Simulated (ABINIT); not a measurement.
# Ru (P6_3/mmc) in ABINIT: notebook

One crystal, Ru, is run at these levels: LDA, LDA-PZ, PBE; tasks: equation of state, band structure, phonons.

Everything below comes from runs of ABINIT 10.8.3 (patched build). Logs are shortened: lines on timing, memory, paths and dates and some standing lists are left out, and cuts for length are marked. The log counts tension as positive stress, the text compression.

## Step 1: Starting point

Symmetry: P6_3/mmc, No. 194, hexagonal system. Conventional cell: a = 2.706 Å, b = 2.706 Å, c = 4.282 Å, α = 90.00°, β = 90.00°, γ = 120.00°. Ru (site symmetry -6m2) is surrounded by 12 Ru at 2.65 to 2.71 Å.

## Step 2: Equation of state, LDA

run.abi reads:

```
# Datasets: one volume each
ndtset 7
getwfk -1
scalecart1 3*0.9795861087
scalecart2 3*0.9864848297
scalecart3 3*0.9932883884
scalecart4 3*1.0000000000
scalecart5 3*1.0066227096
scalecart6 3*1.0131594038
scalecart7 3*1.0196128224

# Pseudopotentials
pp_dirpath "./"
pseudos "Ru.hgh"

# Structure
acell 3*1.0 Angstrom
rprim
     2.7058000000     0.0000000000     0.0000000000
    -1.3529000000     2.3432915376     0.0000000000
     0.0000000000     0.0000000000     4.2819000000
ntypat 1
znucl 44
natom 2
typat 1 1
xred
     0.6666666667     0.3333333333     0.7500000000
     0.3333333333     0.6666666667     0.2500000000

# Plane-wave basis
ecut 517.016339 eV

# k points
kptopt 1
ngkpt 11 11 6
nshiftk 1
shiftk 0.0 0.0 0.0

# Exchange and correlation
ixc 7

# Bands and occupations
nband 12
occopt 3
tsmear 0.00183747

# SCF cycle
nstep 100
tolvrs 1.0e-10

# Output
iomode 3
prtwf 1
prtden 0
prteig 0
prtebands 0
enunit 1
```

Potentials or basis: HGH LDA.

On the command line:

```console
$ abinit run.abi > log 2>&1
```

run.abo:

```text
.Version 10.8.3 of ABINIT
 DATASET    1 : space group P6_3/m m c (#194); Bravais hP (primitive hexag.)
================================================================================
 Values of the parameters that define the memory need for DATASET  1.
     intxc =       0    ionmov =       0      iscf =       7    lmnmax =       6
     lnmax =       6     mgfft =      32  mpssoang =       3    mqgrid =    3001
     natom =       2  nloc_mem =       1    nspden =       1   nspinor =       1
    nsppol =       1      nsym =      24    n1xccc =       0    ntypat =       1
    occopt =       3   xclevel =       1
       mpw =         695          nfft =       12800          nkpt =          64
================================================================================
================================================================================
[... 61 lines left out ...]
 DATASET    7 : space group P6_3/m m c (#194); Bravais hP (primitive hexag.)
================================================================================
 Values of the parameters that define the memory need for DATASET  7.
     intxc =       0    ionmov =       0      iscf =       7    lmnmax =       6
     lnmax =       6     mgfft =      36  mpssoang =       3    mqgrid =    3001
     natom =       2  nloc_mem =       1    nspden =       1   nspinor =       1
    nsppol =       1      nsym =      24    n1xccc =       0    ntypat =       1
    occopt =       3   xclevel =       1
       mpw =         780          nfft =       20736          nkpt =          64
================================================================================
================================================================================

--------------------------------------------------------------------------------
------------- Echo of variables that govern the present computation ------------
--------------------------------------------------------------------------------
 -outvars: echo values of preprocessed input variables --------
            acell      1.8897261259E+00  1.8897261259E+00  1.8897261259E+00 Bohr
              amu      1.01070000E+02
             ecut      1.90000000E+01 Hartree
           enunit           1
           getwfk          -1
                       outvar_i_n : Printing only first  50 k-points.
              ixc           7
           jdtset        1    2    3    4    5    6    7
                       outvar_i_n : Printing only first  50 k-points.
         kptrlatt       11    0    0      0   11    0      0    0    6
          kptrlen1     4.75586213E+01
          kptrlen2     4.78935522E+01
          kptrlen3     4.82238630E+01
          kptrlen4     4.85497098E+01
          kptrlen5     4.88712404E+01
          kptrlen6     4.91885950E+01
          kptrlen7     4.95019066E+01
            natom           2
            nband          12
           ndtset           7
            ngfft1         20      20      32
            ngfft2         20      20      32
            ngfft3         20      20      32
            ngfft4         24      24      32
            ngfft5         24      24      32
            ngfft6         24      24      36
            ngfft7         24      24      36
             nkpt          64
            nstep         100
             nsym          24
           ntypat           1
                       prtocc : prtvol=0, do not print more k-points.
           occopt           3
           prtden           0
        prtebands           0
           prteig           0
            rprim1     2.6505640929E+00  0.0000000000E+00  0.0000000000E+00
                      -1.3252820465E+00  2.2954558389E+00  0.0000000000E+00
                       0.0000000000E+00  0.0000000000E+00  4.1944897588E+00
            rprim2     2.6692306522E+00  0.0000000000E+00  0.0000000000E+00
                      -1.3346153261E+00  2.3116215534E+00  0.0000000000E+00
                       0.0000000000E+00  0.0000000000E+00  4.2240293923E+00
            rprim3     2.6876397213E+00  0.0000000000E+00  0.0000000000E+00
                      -1.3438198607E+00  2.3275642749E+00  0.0000000000E+00
                       0.0000000000E+00  0.0000000000E+00  4.2531615503E+00
            rprim4     2.7058000000E+00  0.0000000000E+00  0.0000000000E+00
                      -1.3529000000E+00  2.3432915376E+00  0.0000000000E+00
                       0.0000000000E+00  0.0000000000E+00  4.2819000000E+00
            rprim5     2.7237197276E+00  0.0000000000E+00  0.0000000000E+00
[... 21 lines left out ...]
           xangst5     1.3618598638E+00  7.8627015899E-01  3.2326933352E+00
                      -3.4185035769E-16  1.5725403180E+00  1.0775644451E+00
           xangst6     1.3707033574E+00  7.9137595239E-01  3.2536854383E+00
                       1.4959797698E-16  1.5827519048E+00  1.0845618128E+00
           xangst7     1.3794341874E+00  7.9641669945E-01  3.2744101082E+00
                      -2.7197134269E-16  1.5928333989E+00  1.0914700361E+00
            xcart1     2.5044201074E+00  1.4459276232E+00  5.9448276616E+00
                      -6.1274916238E-16  2.8918552464E+00  1.9816092205E+00
            xcart2     2.5220574498E+00  1.4561105476E+00  5.9866940244E+00
                      -6.1225178571E-17  2.9122210951E+00  1.9955646748E+00
            xcart3     2.5394514992E+00  1.4661530067E+00  6.0279828745E+00
                      -6.5731142548E-17  2.9323060134E+00  2.0093276248E+00
            xcart4     2.5566104757E+00  1.4760597464E+00  6.0687137239E+00
                      -5.6384290513E-16  2.9521194928E+00  2.0229045746E+00
            xcart5     2.5735421645E+00  1.4858352615E+00  6.1089050525E+00
                      -6.4600355207E-16  2.9716705229E+00  2.0363016842E+00
            xcart6     2.5902539454E+00  1.4954838126E+00  6.1485743783E+00
                       2.8269920547E-16  2.9909676253E+00  2.0495247928E+00
            xcart7     2.6067528229E+00  1.5050094441E+00  6.1877383284E+00
                      -5.1395135179E-16  3.0100188881E+00  2.0625794428E+00
             xred      6.6666666667E-01  3.3333333333E-01  7.5000000000E-01
                       3.3333333333E-01  6.6666666667E-01  2.5000000000E-01
            znucl       44.00000

================================================================================

 chkinp: Checking input parameters for consistency, jdtset=   1.

 chkinp: Checking input parameters for consistency, jdtset=   2.
[... 33 lines left out ...]
 getcut: wavevector=  0.0000  0.0000  0.0000  ngfft=  20  20  32
         ecut(hartree)=     19.000   => boxcut(ratio)=   2.03494

--- Pseudopotential description ------------------------------------------------
- pspini: atom type   1  psp file is ./Ru.hgh
    3    1    2    0      2001   0.00000      pspcod,pspxc,lmax,lloc,mmax,r2well

 pspatm : COMMENT -
  the projectors are not normalized,
  so that the KB energies are not consistent with
  definition in PRB44, 8503 (1991).
  However, this does not influence the results obtained hereafter.

   1.86082737E+03                                ecore*ucvol(ha*bohr**3)
--------------------------------------------------------------------------------

================================================================================

--- !BeginCycle
iteration_state: {dtset: 1, }
solver: {iscf: 7, nstep: 100, nline: 4, wfoptalg: 0, }
tolerances: {tolvrs: 1.00E-10, }
...
[... 728 lines left out ...]
 getcut: wavevector=  0.0000  0.0000  0.0000  ngfft=  24  24  36
         ecut(hartree)=     19.000   => boxcut(ratio)=   2.23793

 getcut : COMMENT -
  Note that boxcut > 2.2 ; recall that boxcut=Gcut(box)/Gcut(sphere) = 2
  is sufficient for exact treatment of convolution.
  Such a large boxcut is a waste : you could raise ecut
  e.g. ecut=   23.789670 Hartrees makes boxcut=2

--------------------------------------------------------------------------------

-inwffil : will read wavefunctions from disk file runo_DS5_WFK.nc

================================================================================
[... 141 lines left out ...]
 getcut: wavevector=  0.0000  0.0000  0.0000  ngfft=  24  24  36
         ecut(hartree)=     19.000   => boxcut(ratio)=   2.22377

 getcut : COMMENT -
  Note that boxcut > 2.2 ; recall that boxcut=Gcut(box)/Gcut(sphere) = 2
  is sufficient for exact treatment of convolution.
  Such a large boxcut is a waste : you could raise ecut
  e.g. ecut=   23.489480 Hartrees makes boxcut=2

--------------------------------------------------------------------------------

-inwffil : will read wavefunctions from disk file runo_DS6_WFK.nc

================================================================================
[... 112 lines left out ...]
-Cartesian components of stress tensor (GPa)         [Pressure= -2.8811E+01 GPa]
- sigma(1 1)=  2.82334385E+01  sigma(3 2)=  0.00000000E+00
- sigma(2 2)=  2.82334384E+01  sigma(3 1)=  0.00000000E+00
- sigma(3 3)=  2.99670371E+01  sigma(2 1)=  0.00000000E+00

== END DATASET(S) ==============================================================
================================================================================

 -outvars: echo values of variables after computation  --------
            acell      1.8897261259E+00  1.8897261259E+00  1.8897261259E+00 Bohr
           etotal1    -3.2772046289E+01
           etotal2    -3.2774261429E+01
           etotal3    -3.2775354935E+01
           etotal4    -3.2775493010E+01
           etotal5    -3.2774846251E+01
           etotal6    -3.2773422994E+01
           etotal7    -3.2771358302E+01
            fcart1    -8.0636787391E-29 -4.6555670906E-29 -0.0000000000E+00
                       8.0636787391E-29  4.6555670906E-29 -0.0000000000E+00
            fcart2     2.6690958441E-29  1.5410032041E-29 -0.0000000000E+00
                      -2.6690958441E-29 -1.5410032041E-29 -0.0000000000E+00
            fcart3    -5.3016275837E-29  9.1826883377E-29 -0.0000000000E+00
                       5.3016275837E-29 -9.1826883377E-29 -0.0000000000E+00
            fcart4     5.2660451185E-29  9.1210577001E-29 -0.0000000000E+00
                      -5.2660451185E-29 -9.1210577001E-29 -0.0000000000E+00
            fcart5    -0.0000000000E+00 -0.0000000000E+00 -0.0000000000E+00
                      -0.0000000000E+00 -0.0000000000E+00 -0.0000000000E+00
[... 38 lines left out ...]
                       0.0000000000E+00  0.0000000000E+00  0.0000000000E+00
           xangst1     1.3252820465E+00  7.6515194629E-01  3.1458673191E+00
                      -3.2425289251E-16  1.5303038926E+00  1.0486224397E+00
           xangst2     1.3346153261E+00  7.7054051780E-01  3.1680220442E+00
                      -3.2398969211E-17  1.5410810356E+00  1.0560073481E+00
           xangst3     1.3438198607E+00  7.7585475831E-01  3.1898711627E+00
                      -3.4783422659E-17  1.5517095166E+00  1.0632903876E+00
           xangst4     1.3529000000E+00  7.8109717920E-01  3.2114250000E+00
                      -2.9837281572E-16  1.5621943584E+00  1.0704750000E+00
           xangst5     1.3618598638E+00  7.8627015899E-01  3.2326933352E+00
                      -3.4185035769E-16  1.5725403180E+00  1.0775644451E+00
           xangst6     1.3707033574E+00  7.9137595239E-01  3.2536854383E+00
                       1.4959797698E-16  1.5827519048E+00  1.0845618128E+00
           xangst7     1.3794341874E+00  7.9641669945E-01  3.2744101082E+00
                      -2.7197134269E-16  1.5928333989E+00  1.0914700361E+00
             xred      6.6666666667E-01  3.3333333333E-01  7.5000000000E-01
                       3.3333333333E-01  6.6666666667E-01  2.5000000000E-01
 Calculation completed.
```

It took 68 s on 1 thread of Intel Xeon 6975P-C (Granite Rapids), shared host; peak memory 0.11 GiB.

Results:

```
Equilibrium volume                        : 13.49 Å³/atom
Bulk modulus at fixed shape and positions : 348 GPa
Pressure derivative of the bulk modulus   : 5.5 (rough: it moves with the points fitted)
```

Energy against volume, from the lowest point:
| volume (Å³/atom) | energy (meV/atom) |
| --- | --- |
| 12.760 | 46.90 |
| 13.032 | 16.76 |
| 13.303 | 1.88 |
| 13.575 | 0.00 |
| 13.846 | 8.80 |
| 14.118 | 28.16 |
| 14.389 | 56.26 |

Caveat: the cutoff is too short for stress, so the log's stress isn't used; pressures at fixed basis lie under the slope of the energies; the cell was scaled at fixed shape and fractional positions, which overstates the stiffness of a crystal with free parameters, most of all of layers and chains; HGH potentials are hard and often keep d shells in the core, so these values are rough.

## Step 3: Band structure, LDA-PZ

run.abi reads:

```
# Datasets: ground state, then fixed potential
ndtset 2

# Pseudopotentials
pp_dirpath "./"
pseudos "Ru.LDA_PW-JTH.xml"

# Structure
acell 2.7058 2.7058 4.2819 Angstrom
rprim
     1.0000000000     0.0000000000     0.0000000000
    -0.5000000000     0.8660254038     0.0000000000
     0.0000000000     0.0000000000     1.0000000000
ntypat 1
znucl 44
natom 2
typat 1 1
xred
     0.6666666667     0.3333333333     0.7500000000
     0.3333333333     0.6666666667     0.2500000000

# Plane-wave basis
ecut 15.0
pawecutdg 30.0

# Exchange and correlation
ixc 2

# Bands and occupations
occopt 3
tsmear 0.00183747

# SCF cycle
nstep 100

# Output
iomode 3
prtwf 0
prteig 0
prtebands 0
enunit 2
prtden1 1

# Dataset 1
kptopt1 1
ngkpt1 11 11 6
nshiftk1 1
shiftk1 0.0 0.0 0.0
nband1 20
tolvrs1 1.0e-9

# Dataset 2: bands along G-M-K-G-A-L-H-A
iscf2 -2
getden2 1
nband2 24
nbdbuf2 2
tolwfr2 1.0e-12
kptopt2 -7
ndivsm2 5
prteig2 1
prtvol2 -3
kptbounds2
     0.0000000000     0.0000000000     0.0000000000
     0.5000000000     0.0000000000     0.0000000000
     0.3333333333     0.3333333333     0.0000000000
     0.0000000000     0.0000000000     0.0000000000
     0.0000000000     0.0000000000     0.5000000000
     0.5000000000     0.0000000000     0.5000000000
     0.3333333333     0.3333333333     0.5000000000
     0.0000000000     0.0000000000     0.5000000000
```

Potentials or basis: JTH PAW LDA v2.0.

On the command line:

```console
$ abinit run.abi > log 2>&1
```

Wall time 18 s (1 thread of Intel Xeon 6975P-C (Granite Rapids), shared host); peak memory 0.11 GiB.

It converged, with:

```yaml
Free_energy: -5220.8610 eV
Pressure: -12.2 GPa
Band_gap_on_the_k_mesh: none (metal or under the smearing width)
Valence_electrons_inside_the_program's_atomic_spheres: Ru 13.73 (radii [1.1697] Å)
```

Stress tensor (GPa, compression positive):
```
-12.03   0.00   0.00
  0.00 -12.03   0.00
  0.00   0.00 -12.65
```

Levels at the corners of the path, in eV from the Fermi level:
```
point  band 14  band 15  band 16  band 17  band 18  band 19
    Γ    -1.86    -1.86    -1.33    -1.33     1.26     1.26
    M    -1.71    -1.46     1.50     1.92     2.00     4.15
    K    -2.78    -1.01     1.08     1.08     1.52     7.10
    Γ    -1.86    -1.86    -1.33    -1.33     1.26     1.26
    A    -2.72    -2.66    -2.66     0.62     0.62     0.62
    L    -0.99     0.53     0.53     1.76     1.76     3.49
    H    -2.64    -1.13    -1.13     1.30     1.30     8.50
    A    -2.72    -2.66    -2.66     0.62     0.62     0.62
```

[end of part 1 of 2]
